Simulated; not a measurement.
Runs of the program on CoO. Symmetry: I4/mmm, No. 139, tetragonal system. Conventional cell: a = 3.016 Å, b = 3.016 Å, c = 4.214 Å, α = 90.00°, β = 90.00°, γ = 90.00°. Around Co (site symmetry 4/mmm) lie 6 O at 2.11 to 2.13 Å. Around O (site symmetry 4/mmm) lie 6 Co at 2.11 to 2.13 Å.

```tsv
level	k mesh	cutoff (eV)	pressure (GPa)	moment (μB)
PBE	12 × 12 × 12	369	0.0	2.91
r2SCAN	9 × 9 × 9	369	0.2	3.00
PBEsol	12 × 12 × 12	369	-9.2	2.94
LDA	12 × 12 × 12	368	(a)	(b)
```

Alike in all rows: task band structure; potentials or basis all-electron LAPW, scalar-relativistic; spin collinear, ferromagnetic start; cell as given; smearing fermi-dirac 0.05 eV; basis error allowed 0.001 eV/atom.

Estimate the missing entries.

(a) -17.9; (b) 2.85.

Caveats: a cell with one magnetic atom can't hold antiferromagnetic order, which such compounds often take.

Not every run made on this cell is shown here.

Time and hardware: 4 timed runs behind this (inputs of 2 atoms) needed 69 s to 8.6 min of wall time each, on 2 threads of Arm Neoverse V1 or Intel Xeon at 2.5 GHz (Skylake/Cascade Lake). The hosts were shared, and the program was a development build.
